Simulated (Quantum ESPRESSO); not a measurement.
# NiO2 under changes of volume

One of the cells (10.443 Å³/atom); the others are scaled copies at fixed shape and fractional positions:

```xyz
3
Lattice="2.7988 0.0000 0.0000 -1.3994 2.4238 0.0000 0.0000 0.0000 4.6183" Properties=species:S:1:pos:R:3 pbc="T T T"
Ni    0.0000    0.0000    2.3091
O     0.0000    1.6159    1.3576
O     1.3994    0.8079    3.2607
```

The cell comes from a database or a generator and needn't be the stable form of this composition.

| Item | Value |
| --- | --- |
| Program | Quantum ESPRESSO 7.5 |
| Functional | PBE |
| Potentials or basis | SSSP 1.3 efficiency PBE |
| Cutoff | 748 eV |
| Density cutoff | 5987 eV |
| k mesh | 11 × 11 × 6 |
| Occupations | fermi-dirac, width 0.05 eV |
| Spin | collinear spin, ferromagnetic start |
| Starting moments | [1.0, 0.0, 0.0] μB |

```csv
volume (Å³/atom),energy over the lowest point (meV/atom),pressure (GPa),gap on the mesh (eV),largest force (eV/Å)
9.816,40.81,17.1,1.05,0.894
10.025,?,?,?,?
10.234,8.79,7.2,1.00,0.264
10.443,1.80,3.0,0.98,0.014
10.652,0.00,-0.7,0.95,0.269
10.861,2.84,-4.1,0.93,0.505
11.070,9.83,-7.1,0.91,0.722
```

Task: What does the run at 10.025 Å³/atom give?

Result: Energy over the lowest point 21.56 meV/atom; pressure 11.9 GPa; gap on the mesh 1.02 eV; largest force 0.566 eV/Å.

Worked out: A Birch-Murnaghan fit of order 3 (a polynomial in V^(-2/3)) to the other rows has its minimum at 10.62 Å³/atom with B0 = V·E''(V) = 183 GPa and B' = 4.6 at fixed shape and positions, which overstates the stiffness. It gives 21.56 meV/atom at 10.025 Å³/atom, against the run's 21.56, and -dE/dV = 12.2 GPa, against 11.9. A straight line through the other rows of the gap, of slope -1.18 eV per unit of ln V, gives 1.02 eV, against the run's 1.02.

Energies are extrapolated to zero smearing.

Caveats: an odd mesh through Γ misses points on the zone boundary, where band edges often lie.

Run times: 7 timed runs behind this (PBE single point; inputs of 3 atoms) took 2.7 to 3.1 min of wall time each (median 2.8 min), on 2 threads of Intel Xeon Platinum 8375C (Ice Lake). Launch command: `OMP_NUM_THREADS=2 pw.x -in pw.in > pw.out`. The hosts were shared with other jobs, which can slow a run.
